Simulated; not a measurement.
What does this script print? It uses an electronic-structure code, Python API.

Contents of `input.yaml`:
```yaml
crystal:
  lattice:
    - [5.739579, 0.0, 0.0]
    - [-2.869789, 4.970621, 0.0]
    - [0.0, 0.0, 4.85999]
  atoms:
    - { symbol: Li, position: [0.333333, 0.666667, 0.273514] }
    - { symbol: Li, position: [0.666667, 0.333333, 0.726486] }
    - { symbol: Mn, position: [0.0, 0.0, 0.0], spin: 4.0 }
    - { symbol: F, position: [0.15113, 0.84887, 0.21835] }
    - { symbol: F, position: [0.15113, 0.30226, 0.21835] }
    - { symbol: F, position: [0.30226, 0.15113, 0.78165] }
    - { symbol: F, position: [0.69774, 0.84887, 0.21835] }
    - { symbol: F, position: [0.84887, 0.69774, 0.78165] }
    - { symbol: F, position: [0.84887, 0.15113, 0.78165] }
magnetization:
  spin_polarized: true
kpoints:
  mp_grid: { grid: [5, 5, 5] }
hamiltonian:
  xc: lda
scf:
  occupations: { method: gaussian, width: 0.1 }
output:
  forces: true
md:
  timestep: 1.0
  n_steps: 500
  ensemble: nvt_langevin
  temperature: 300.0
```

`convert_li2mnf6.py`:
```python
# -*- coding: utf-8 -*-
'''Turn an input file for Li2MnF6 into a chain of calls.'''

import dft as az

calculation = az.Calculation.from_yaml('input.yaml')
print(calculation.to_python())
```

Output of `python convert_li2mnf6.py`:
```text
(
    az.Lattice.of(((5.739579, 0.0, 0.0), (-2.869789, 4.970621, 0.0), (0.0, 0.0, 4.85999)))
    .atom("Li", (0.333333, 0.666667, 0.273514))
    .atom("Li", (0.666667, 0.333333, 0.726486))
    .atom("Mn", (0.0, 0.0, 0.0), moment=4.0)
    .atom("F", (0.15113, 0.84887, 0.21835))
    .atom("F", (0.15113, 0.30226, 0.21835))
    .atom("F", (0.30226, 0.15113, 0.78165))
    .atom("F", (0.69774, 0.84887, 0.21835))
    .atom("F", (0.84887, 0.69774, 0.78165))
    .atom("F", (0.84887, 0.15113, 0.78165))
    .calculation()
    .kpoints(5, 5, 5)
    .functional("lda")
    .spin("collinear")
    .occupations(method="gaussian", width=0.1)
    .md(timestep=1.0, steps=500, ensemble="nvt_langevin", temperature=300.0)
    .forces()
)
```

The input is only written out: it wasn't run, and its settings aren't tested. The structure comes from a database and needn't be a stable phase.

(A comment or docstring line of the script was reworded after the run, the code is as it ran.)

Run time: the run behind this (9 atoms in its input) took 0.3 s (wall time) on one thread of Arm Neoverse V2. The host was shared, and the program was a development build.
